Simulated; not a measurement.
Barrier of one jump, Na in Si

Computed with an electronic-structure code, DFT LDA, scalar-relativistic, plane waves, PAW. Settings: 420 eV cutoff, 2×2×2 k-mesh, shifted by half a step, Gaussian smearing of 0.02 eV, no spin polarisation.

In a supercell of 32 host sites with charge +1, interstitial Na hops to an equivalent place, moving 2.34 Å between the relaxed ends. Climbing-image nudged elastic band at fixed cell with images 0 (start) to 6 (end), the path measured over all atoms, converged to 0.05 eV/Å; the order of the saddle wasn't checked, and the small cell leaves errors of about a tenth of an eV.

Command:

```bash
dft run input.yaml --threads 8 --pin off --max-ram 20480MiB --backend cpu --events-out ev --progress --plain --runs-dir out
```

Input:

```yaml
crystal:
  lattice:
    - [-5.4019422754, -5.4019422754, 5.4019422754]
    - [5.4019422754, -5.4019422754, -5.4019422754]
    - [5.4019422754, 5.4019422754, 5.4019422754]
  atoms:
    - { symbol: Si, position: [0.2489735673, 0.7477202199, 0.7477232498] }
    - { symbol: Si, position: [1.56e-07, 0.7345984107, -1.7859e-06] }
    - { symbol: Si, position: [0.4987274512, 0.4987302092, 0.7509925167] }
    - { symbol: Si, position: [0.2522589347, 0.5012654902, 3.1937e-06] }
    - { symbol: Si, position: [2.5197e-06, 0.5012723385, 0.2522550953] }
    - { symbol: Si, position: [0.7477212567, 0.7477194293, 0.2489838448] }
    - { symbol: Si, position: [0.4987219704, 0.7509945406, 0.4987277288] }
    - { symbol: Si, position: [3.468e-07, -6.181e-06, 0.7345901497] }
    - { symbol: Si, position: [0.7477194232, 0.2489813241, 0.7477209434] }
    - { symbol: Si, position: [0.5012815178, 0.2522711151, 9.043e-06] }
    - { symbol: Si, position: [0.2654281109, 0.2654210531, 0.2654262218] }
    - { symbol: Si, position: [3.1049e-06, 0.2522622976, 0.5012800329] }
    - { symbol: Si, position: [0.751007002, 0.4987450244, 0.4987477397] }
    - { symbol: Si, position: [0.7345673339, -6.6442e-06, -1.4356e-06] }
    - { symbol: Si, position: [0.5012762687, 5.2747e-06, 0.2522634091] }
    - { symbol: Si, position: [0.2522579169, -4.36e-08, 0.5012672514] }
    - { symbol: Si, position: [0.249991916, 0.7500000938, 0.499998175] }
    - { symbol: Si, position: [-7.0381e-06, 0.7461144562, 0.7461166265] }
    - { symbol: Si, position: [0.5110367447, 0.5110401796, 0.5110363901] }
    - { symbol: Si, position: [0.2499999728, 0.4999997382, 0.7500077005] }
    - { symbol: Si, position: [-1.68695e-05, 0.4889659503, -2.06322e-05] }
    - { symbol: Si, position: [0.7460913967, 0.7460939678, -1.32892e-05] }
    - { symbol: Si, position: [0.499995813, 0.750001128, 0.2499989057] }
    - { symbol: Si, position: [-1.6419e-05, -1.62352e-05, 0.4889610167] }
    - { symbol: Si, position: [0.7500049123, 0.250006014, 0.5000027123] }
    - { symbol: Si, position: [0.4999957661, 0.2500000436, 0.7500010943] }
    - { symbol: Si, position: [0.2539179957, 0.2539078987, 5.0932e-06] }
    - { symbol: Si, position: [2.72e-08, 0.2539199417, 0.2539242442] }
    - { symbol: Si, position: [0.7500125182, 0.5000037472, 0.2500123664] }
    - { symbol: Si, position: [0.7460877022, -1.71581e-05, 0.7460931032] }
    - { symbol: Si, position: [0.4889437372, -1.21757e-05, -1.5811e-05] }
    - { symbol: Si, position: [0.2539146348, 1.8891e-06, 0.2539084506] }
    - { symbol: Na, position: [8.7846e-06, 5.34455e-05, 4.42182e-05] }
total_charge: 1
basis:
  ecutwfc: 420
  xc_grid: 2
kpoints:
  mp_grid: { grid: [2, 2, 2], shift: [0.5, 0.5, 0.5] }
hamiltonian:
  xc: lda
scf:
  occupations: { method: gaussian, width: 0.02 }
output:
  forces: true
neb:
  images: 5
  f_tol: 0.05
  max_iterations: 70
  order_check: false
  final_atoms:
    - { symbol: Si, position: [0.2499999062, 0.750008084, 0.750001825] }
    - { symbol: Si, position: [-1.8891e-06, 0.7460853652, -0.0039084506] }
    - { symbol: Si, position: [0.4889598204, 0.4889632553, 0.7389636099] }
    - { symbol: Si, position: [0.249998872, 0.500004187, 1.0943e-06] }
    - { symbol: Si, position: [1.21757e-05, 0.5110562628, 0.250015811] }
    - { symbol: Si, position: [0.7460921013, 0.7460820043, 0.2499949068] }
    - { symbol: Si, position: [0.5000002618, 0.7500000272, 0.4999922995] }
    - { symbol: Si, position: [1.62352e-05, 1.6419e-05, 0.7610389833] }
    - { symbol: Si, position: [0.749993986, 0.2499950877, 0.7499972877] }
    - { symbol: Si, position: [0.4999962528, 0.2499874818, -1.23664e-05] }
    - { symbol: Si, position: [0.2539060322, 0.2539086033, 0.2500132892] }
    - { symbol: Si, position: [1.71581e-05, 0.2539122978, 0.5039068968] }
    - { symbol: Si, position: [0.7499999564, 0.5000042339, 0.4999989057] }
    - { symbol: Si, position: [0.7460800583, -2.72e-08, -0.0039242442] }
    - { symbol: Si, position: [0.5110340497, 1.68695e-05, 0.2500206322] }
    - { symbol: Si, position: [0.2538855438, 7.0381e-06, 0.5038833735] }
    - { symbol: Si, position: [0.2522797801, 0.7510264327, 0.5022767502] }
    - { symbol: Si, position: [4.36e-08, 0.7477420831, 0.7487327486] }
    - { symbol: Si, position: [0.5012697908, 0.5012725488, 0.4990074833] }
    - { symbol: Si, position: [0.2490054594, 0.5012780296, 0.7512722712] }
    - { symbol: Si, position: [-5.2747e-06, 0.4987237313, -0.0022634091] }
    - { symbol: Si, position: [0.7345789469, 0.7345718891, -0.0154262218] }
    - { symbol: Si, position: [0.4987345098, 0.7477410653, 0.2499968063] }
    - { symbol: Si, position: [6.181e-06, -3.468e-07, 0.5154098503] }
    - { symbol: Si, position: [0.7510186759, 0.2522805768, 0.5022790566] }
    - { symbol: Si, position: [0.5012549756, 0.248992998, 0.7512522603] }
    - { symbol: Si, position: [0.2522805707, 0.2522787433, 0.0010161552] }
    - { symbol: Si, position: [6.6442e-06, 0.2654326661, 0.2500014356] }
    - { symbol: Si, position: [0.7477288849, 0.4987184822, 0.249990957] }
    - { symbol: Si, position: [0.7477377024, -3.1049e-06, 0.7487199671] }
    - { symbol: Si, position: [0.4987276615, -2.5197e-06, -0.0022550953] }
    - { symbol: Si, position: [0.2654015893, -1.56e-07, 0.2500017859] }
    - { symbol: Na, position: [-5.34455e-05, -8.7846e-06, 0.2499557818] }
```

Course of the band:

```csv
iteration,largest band force (eV/Å),climbing image,energies over image 0 (eV)
1,1.495,none,0.000 0.473 1.316 1.720 1.316 0.473 0.000
2,0.607,none,0.000 0.314 0.973 1.298 0.973 0.314 0.000
3,0.054,3,0.000 0.297 0.915 1.219 0.915 0.297 0.000
4,0.004,3,0.000 0.297 0.914 1.218 0.914 0.297 0.000
```

Final band:

| image | path (Å) | E − E(0) (eV) | Na x (Å) | Na y (Å) | Na z (Å) | force on Na (eV/Å) |
| --- | --- | --- | --- | --- | --- | --- |
| 0 | 0.00 | 0.000 | 0.000 | 0.000 | 0.000 | 0.00 |
| 1 | 0.42 | 0.297 | 0.203 | 0.203 | 0.203 | 1.25 |
| 2 | 0.84 | 0.914 | 0.436 | 0.436 | 0.436 | 1.28 |
| 3 | 1.26 | 1.218 | 0.675 | 0.675 | 0.675 | 0.00 |
| 4 | 1.68 | 0.914 | 0.915 | 0.915 | 0.915 | 1.28 |
| 5 | 2.09 | 0.297 | 1.148 | 1.148 | 1.148 | 1.25 |
| 6 | 2.51 | 0.000 | 1.350 | 1.351 | 1.350 | 0.00 |

Barrier 1.22 eV. The run took 2.1 min on 8 threads of Intel(R) Xeon(R) Platinum 8259CL CPU @ 2.50GHz (Skylake/Cascade Lake), with other jobs on the host, peak memory 3 GiB.